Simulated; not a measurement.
**WO₃: the gap under pressure**

WO₃, P6/mmm, a = 7.443 Å, c = 3.827 Å. This isn't the usual stable structure of the compound. The program: PBE+U, PAW, 420 eV, Γ-centred 6×6×8 mesh on 12 atoms, Gaussian smearing 0.02 eV; U_eff W 6.20 eV; no spin polarisation. Cell and atoms are relaxed at each pressure, and no other structure is tried, so the rows at high pressure may lie past a change of phase. The gap is sought over the whole zone. The pressures are the targets, met within 0.05 GPa.

| P (GPa) | gap y (eV) |
| --- | --- |
| -3.0 | ? |
| 0.0 | 1.108 |
| 3.0 | 1.134 |
| 8.0 | 1.173 |
| 15.0 | 1.220 |
| 30.0 | 1.299 |

Fit y = E0 + αP + βP² to the other rows and predict the missing gap.

Least squares on the rows shown. y = 1.108 + 0.008598 P − 7.502×10⁻⁵ P². So α = 8.6 meV/GPa at zero pressure. With a term in P³ added, the coefficient of P becomes 0.008996, 5 % more, which shows how far this figure hangs on the form. At P = -3.0 the fit asked for gives 1.082 eV. The run gave 1.080 eV, so the fit is 0.002 eV too high, a small miss on the scale of the series.

Spin-orbit coupling is left out, which matters for the bands of heavy elements. Semilocal functionals give gaps under the measured ones; changes of the gap mostly carry over better.

Run times: 12 of the runs behind this (inputs of 12 atoms) took 30 s to 3 min of wall time each (median 72 s), on 2 threads of Intel Xeon Platinum 8375C (Ice Lake) or Intel Xeon at 2.5 GHz (Skylake/Cascade Lake). Of these: PBE+U cell relaxation, 75 s. The hosts were shared with other jobs. The program was a development build.
